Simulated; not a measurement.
**Two self-consistent states of CuF2**

An SCF can end in more than one state. Here CuF2, a database entry, slightly rescaled, is run from each state found earlier: which lies lowest, and what else changes?

All numbers below are computed with an electronic-structure code (DFT, r2SCAN, plane waves, PAW).

### 1 Geometry

The structure is monoclinic, space group P2_1/c (No. 14). Conventional cell: a = 3.309 Å, b = 4.525 Å, c = 5.326 Å, α = 90.00°, β = 121.44°, γ = 90.00°. Cu (site symmetry -1) is surrounded by 4 F at 1.90 to 1.92 Å. F (site symmetry 1) is surrounded by 2 Cu at 1.90 to 1.92 Å.

Symmetry-reduced, conventional setting; the input below types the cell that was run:

```cif
data_structure
_symmetry_space_group_name_H-M 'P2_1/c'
_symmetry_Int_Tables_number 14
_cell_length_a 3.3093
_cell_length_b 4.5253
_cell_length_c 5.3260
_cell_angle_alpha 90.000
_cell_angle_beta 121.437
_cell_angle_gamma 90.000
_cell_volume 68.05
loop_
_atom_site_label
_atom_site_type_symbol
_atom_site_symmetry_multiplicity
_atom_site_Wyckoff_symbol
_atom_site_fract_x
_atom_site_fract_y
_atom_site_fract_z
_atom_site_occupancy
Cu1 Cu 2 a 0.00000 0.00000 0.00000 1
F1 F 4 e 0.25600 0.30000 0.30000 1
```

The states: A, Cu1 up, Cu2 up (collinear spin); B, Cu1 down, Cu2 up (collinear spin). Each run reads its own saved solution as saved_state.

### 2 Run from state A

File input.yaml:

```yaml
crystal:
  lattice:
    - [4.57518862, 0.0, 0.0]
    - [0.0, 4.52534997, 0.0]
    - [-0.38437565, 0.0, 3.28688927]
  atoms:
    - { symbol: Cu, position: [0.0, 0.0, 0.0], spin: 1.0 }
    - { symbol: Cu, position: [0.5, 0.5, 0.5], spin: 1.0 }
    - { symbol: F, position: [0.3, 0.3, 0.044] }
    - { symbol: F, position: [0.2, 0.8, 0.456] }
    - { symbol: F, position: [0.7, 0.7, 0.956] }
    - { symbol: F, position: [0.8, 0.2, 0.544] }
kpoints:
  mp_grid: { grid: [4, 4, 6], shift: [0, 0, 0] }
magnetization:
  spin_polarized: true
scf:
  occupations: { method: gaussian, width: 0.0108 }
  lower_state_search: "off"
  max_iter: 200
hamiltonian:
  pseudopotentials: { kind: paw }
  xc: r2scan
basis:
  ecutwfc: 500
  fft_grid_basis: typed
output:
  forces: true
  stress: true
  eigenvalues: true
  bader: true
  populations: true
  elf: true
  write_potential: true
  volumetric_format: npy
  dos:
    e_range: [-12, 8]
    de: 0.05
    projected: { site_lists: { Cu: [Cu], F: [F] } }
checkpoint:
  read: saved_state
```

### 4 State B: the run

input.yaml: that of step 2 with these lines changed.

```diff
@@ -6,4 +6,4 @@
   atoms:
-    - { symbol: Cu, position: [0.0, 0.0, 0.0], spin: 1.0 }
-    - { symbol: Cu, position: [0.5, 0.5, 0.5], spin: 1.0 }
+    - { symbol: Cu, position: [0.0, 0.0, 0.0] }
+    - { symbol: Cu, position: [0.5, 0.5, 0.5] }
     - { symbol: F, position: [0.3, 0.3, 0.044] }
@@ -12,4 +12,19 @@
     - { symbol: F, position: [0.8, 0.2, 0.544] }
+  symmetry: { detect: false, time_reversal: true }
 kpoints:
   mp_grid: { grid: [4, 4, 6], shift: [0, 0, 0] }
+  band_path:
+    path:
+      - [0.0, 0.0, 0.0]
+      - [0.0, 0.5, 0.0]
+      - [0.5, 0.5, 0.0]
+      - [0.5, 0.0, 0.0]
+      - [0.0, 0.0, 0.0]
+      - [0.0, 0.0, 0.5]
+      - [0.0, 0.5, 0.5]
+      - [0.0, 0.5, 0.0]
+      - [-0.5, 0.5, 0.5]
+      - [-0.5, 0.0, 0.5]
+      - [0.0, 0.0, 0.0]
+    npoints: 6
 magnetization:
```

(Steps that only read results are left out.)

Before running it: what results should come out? Wanted: for each run, free energy; largest site moment; size of the net moment; gap; pressure; largest force.

The runs gave:

| state | free energy (meV/atom) | largest site moment (μB) | size of the net moment (μB/cell) | gap (eV) | pressure (GPa) | largest force (eV/Å) | SCF cycles |
| --- | --- | --- | --- | --- | --- | --- | --- |
| A | 7.4 | 0.79 | 2.00 | 0.68 | 1.0 | 0.23 | 10 |
| B | 0.0 | 0.74 | 0.00 | 1.13 | 0.7 | 0.23 | 10 |

State B lies lowest, 7.4 meV per atom under state A. Gaps that take in a band path and gaps read on the mesh alone aren't sampled alike. Every run converged, so convergence alone does not show that a state is the lowest.

The gaps are Kohn-Sham values of a semilocal functional, not quasiparticle or optical gaps. Such gaps usually fall short of the measured ones.

Cost: of two timed runs behind this (inputs of 6 atoms), the shorter took 1.7 min of wall time and the longer 3.3 min, on one thread (processor not recorded). The program was a development build.
